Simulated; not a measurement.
Input and command of a calculation (plane waves; scalar-relativistic PAW potentials unless the input names others):

```yaml
crystal:
  lattice:
    - [3.2493987239, 0.0, 0.0]
    - [-1.6246993619, 2.8140618419, 0.0]
    - [0.0, 0.0, 5.2038]
  atoms:
    - { symbol: Zn, position: [0.2964034241, 0.6666666667, 0.0] }
    - { symbol: Zn, position: [0.7035965759, 0.3333333333, 0.5] }
    - { symbol: O, position: [0.3643494544, 0.6666666667, 0.3821] }
    - { symbol: O, position: [0.6356505456, 0.3333333333, 0.8821] }
basis:
  ecutwfc: 420
kpoints:
  mp_grid: { grid: [12, 12, 6] }
hamiltonian:
  xc: pbe
scf:
  occupations: { method: fixed }
  max_iter: 50
output:
  forces: true
  eigenvalues: true
  stress: true
```

```bash
dft run input.yaml --threads 2 --pin off --max-ram 5120MiB --backend cpu --events-out ev --progress --plain --runs-dir out
```

Abridged log:
```
Basis set: ecut = 420 eV, 941 PW (Γ), exchange–correlation on 48×48×72 points (8 copies of the dense FFT grid, shifted against one another)
Bands: 22, of which v1, the nominal top of the filled ones, is band 18 counted from 1 (17 counted from 0)
Symmetry: 2 space group operations
k-points: 296 of 864 (time reversal used)
SCF iter   1: F=—  HF=-7773.633808 eV  |F-HF|=—  |Δ(HF+E_count)|=         —  Δρ=7.37e-4  dr2=7.41e-5  ethr=1.77e-3  ⟨swp⟩=5.2  Hψ=25969  notcnv=0  defer=575
SCF iter   2: F=—  HF=-7773.634999 eV  |F-HF|=—  |Δ(HF+E_count)|=   1.19e-3  Δρ=4.55e-4  dr2=3.33e-5  ethr=2.06e-7  ⟨swp⟩=2.9  Hψ=17490  notcnv=0  defer=592
SCF iter   3: F=—  HF=-7773.635080 eV  |F-HF|=—  |Δ(HF+E_count)|=   8.10e-5  Δρ=2.48e-4  dr2=1.34e-5  ethr=9.24e-8  ⟨swp⟩=2.0  Hψ=11278  notcnv=0  defer=592
SCF iter   4: F=—  HF=-7773.635116 eV  |F-HF|=—  |Δ(HF+E_count)|=   3.62e-5  Δρ=7.67e-5  dr2=1.94e-6  ethr=3.72e-8  ⟨swp⟩=2.0  Hψ=11897  notcnv=0  defer=592
SCF iter   5: F=—  HF=-7773.635116 eV  |F-HF|=—  |Δ(HF+E_count)|=   3.33e-7  Δρ=3.94e-5  dr2=5.91e-7  ethr=5.39e-9  ⟨swp⟩=2.0  Hψ=11840  notcnv=0  defer=592
SCF iter   6: F=-7773.635117 eV  HF=-7773.635117 eV  |F-HF|=7.41e-8  |Δ(HF+E_count)|=   7.81e-8  Δρ=1.28e-5  dr2=5.63e-8  ethr=2.78e-10  ⟨swp⟩=6.0  Hψ=32997  notcnv=0
SCF 1 converged in 6 iterations: F = -7773.635117 eV  dr2 = 5.63e-8
SCF converged after 6 iterations
Free energy (F): -7773.635117 eV
Harris-Foulkes:  -7773.635117 eV  (|F-HF|=7.41e-8)
Internal energy: -7773.635117 eV  (E = F + TS)
E sigma→0 (E₀):  -7773.635117 eV
Fermi energy:    7.227192 eV
--- Forces (eV/Å), atoms counted from 1 ---
  atom   1  Zn     0.22495159     0.01650767     0.09073704
  atom   2  Zn    -0.22495159    -0.01650767     0.09073704
  atom   3  O     -0.05188940     0.01799102    -0.09072904
  atom   4  O      0.05188940    -0.01799102    -0.09072904
--- Stress (GPa, compression-positive) ---
        4.433624       0.285778       0.000000
        0.285778       4.722500       0.000000
        0.000000       0.000000       4.407481
  P = ⅓ Tr σ = 4.5212 GPa (45.212 kbar)
```

One setting here is unusual or wrong in general: fixed occupations typed without regard to the gap (scf.occupations: {"method": "gaussian", "width": 0.05} → {"method": "fixed"}). For this cell it did little harm to the result: the run converged in 6 SCF iterations (reference: 6) with an energy at zero smearing within 0.01 meV/atom of the reference's, pressure 4.52 GPa, largest force 0.243 eV/Å, gap on the mesh 0.79 eV. A reference run from the same start on usual settings converged with pressure 4.52 GPa, largest force 0.243 eV/Å, gap on the mesh 0.79 eV.

Time: 16 s on 2 threads of Arm Neoverse V1, on a shared host, peak memory 0.55 GiB.